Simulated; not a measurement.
## PdRh: equation of state with PBEsol

Crystal: PdRh.

```
Pd Rh
1.0
     1.37921    0.79629    4.49525
    -1.37921    0.79629    4.49525
     0.00000   -1.59258    4.49525
Pd Rh
1 1
Cartesian
  0.0000 0.0000 0.0000
  0.0000 0.0000 6.7429
```

The cell comes from a database or a generator and needn't be the stable form of this composition.

```json
{
 "Program": "unnamed code",
 "Task": "equation of state",
 "Functional": "PBEsol",
 "Potentials or basis": "all-electron LAPW, scalar-relativistic",
 "Basis error allowed": "0.0005 eV/atom",
 "k mesh": "11 × 11 × 11",
 "Occupations": "fermi-dirac, width 0.05 eV",
 "Spin": "no spin polarisation"
}
```

The equilibrium volume is 14.02 Å³/atom, the bulk modulus at fixed shape and positions is 248 GPa and the pressure derivative of the bulk modulus is 5.3.

Energy against volume, from the lowest point:
```
volume (Å³/atom)  energy (meV/atom)
          13.922               0.00
          14.218               1.56
          14.515              11.98
          14.811              30.14
          15.107              55.07
          15.403              85.90
          15.699             121.86
```

All runs of the series together: 5.7 min on 1 thread of AMD EPYC 7R43 64-Core Processor (Zen 3), with other jobs on the host.

Caveat: the cell was scaled at fixed shape and fractional positions, which overstates the stiffness of a crystal with free parameters, most of all of layers and chains.
